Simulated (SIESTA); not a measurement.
Runs of SIESTA 5.4.2 on FeSi2 (Linzhiite). It takes space group P4/mmm (No. 123, tetragonal). The conventional cell has a = 2.684 Å, b = 2.684 Å, c = 5.128 Å, α = 90.00°, β = 90.00°, γ = 90.00°. Fe (site symmetry 4/mmm) is surrounded by 8 Si at 2.35 Å and 4 Fe at 2.68 Å. Si (site symmetry 4mm) is surrounded by 4 Fe at 2.35 Å and 5 Si at 2.36 to 2.68 Å. 

```tsv
spin	gap on the mesh (eV)	pressure (GPa)	moment (μB)	largest force (eV/Å)
collinear, zero start	none	4.9	0.00	(a)
non-collinear, random start	none	-	0.10	0.53
collinear, ferromagnetic start	none	4.9	0.10	0.53
collinear, fm_larger start	none	4.9	0.10	0.53
```

Alike in all rows: task single point; level PBE; potentials or basis PseudoDojo 0.4 standard (PBE files), DZP (energy shift 0.003 Ry; two zetas on semicore shells); cell as given; k mesh 10 × 10 × 5; smearing fermi-dirac 0.05 eV; grid cutoff 800 Ry; energy shift 0.003 Ry.

Estimate the missing entries.

(a) 0.54.

Caveats: short orbitals over semicore shells can move pressures by several GPa; the basis of atomic orbitals isn't converged, which shifts pressures, moduli and gaps; with moments that point in different directions the gradient correction is approximate, so stress is left out (some runs); the moment fell far below its start of 4.5 μB, so a state of higher moment may lie lower in energy (some runs).

A gap of «none» marks a metal or a gap under the smearing width.

Run times: 4 timed runs behind this (PBE single point; inputs of 3 atoms) needed 2.3 to 7.5 min of wall time each, on one thread of AMD EPYC 9R45 (Zen 5). The hosts were shared with other jobs.
